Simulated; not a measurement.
LiHfSe2: distorted cells

Level of theory: DFT PBEsol, scalar-relativistic, plane waves, PAW.

Settings: cutoff 420 eV, Γ-centred mesh 12×12×6 on the computed 4-atom cell, Gaussian smearing of 0.10 eV; no spin polarisation.

Reference cell:

```yaml
crystal:
  lattice:
    - [3.70598, 0.00000, 0.00000]
    - [-1.85299, 3.20947, 0.00000]
    - [0.00000, 0.00000, 6.59956]
  atoms:
    - { symbol: Li, position: [0.00000, 0.00000, 0.50000] }
    - { symbol: Hf, position: [0.00000, 0.00000, 0.00000] }
    - { symbol: Se, position: [0.33333, 0.66667, 0.24830] }
    - { symbol: Se, position: [0.66667, 0.33333, 0.75170] }
```

Each variant moves atoms of this cell by the vectors given, if any (Å), and then applies a symmetric strain (tensor components, Cartesian axes). The reference cell isn't relaxed at this level. Energies are per atom at zero smearing, counted from the lowest variant. Pressure is positive in compression.

1. strain (xx yy zz yz xz xy, %) 1.45 1.45 7.45 0.00 0.00 0.00; moves: Li1 (0.000, 0.000, -0.120); Hf2 (0.000, 0.000, 0.036); Se3 (0.000, 0.000, 0.144); Se4 (0.000, 0.000, -0.060)
2. strain (xx yy zz yz xz xy, %) -5.77 -1.42 1.51 3.46 6.00 -3.77; moves: Li1 (-0.067, -0.039, -0.025); Hf2 (0.037, 0.022, -0.045); Se3 (0.002, 0.001, 0.021); Se4 (0.027, 0.016, 0.049)
3. no strain; moves: Se3 (0.000, 0.000, 0.375)
4. strain (xx yy zz yz xz xy, %) 7.90 7.90 -1.10 0.00 0.00 0.00; moves: Li1 (0.000, 0.000, -0.026); Hf2 (0.000, 0.000, -0.034); Se3 (0.000, 0.000, 0.028); Se4 (0.000, 0.000, 0.031)

```tsv
variant	ΔE (meV/atom)	P (GPa)	largest force (eV/Å)	gap on mesh (eV)	space group
1	26.9	-10.54	1.79	0	P3m1
2	?	?	?	?	?
3	0.0	-5.56	2.54	0	P3m1
4	17.1	-9.50	0.93	0	P3m1
```

Problem. Give the withheld rows.

Solution.
```tsv
variant	ΔE (meV/atom)	P (GPa)	largest force (eV/Å)	gap on mesh (eV)	space group
2	106.8	9.84	4.03	0	Cm
```

Spin-orbit coupling is left out, which matters for the bands of heavy elements. Spin polarisation was left out, and a magnetic state may lie lower.

Timing: 4 timed runs behind this (PBEsol single point; inputs of 4 atoms) took 14 to 33 s of wall time each, on one thread (processor not recorded). The program was a development build.
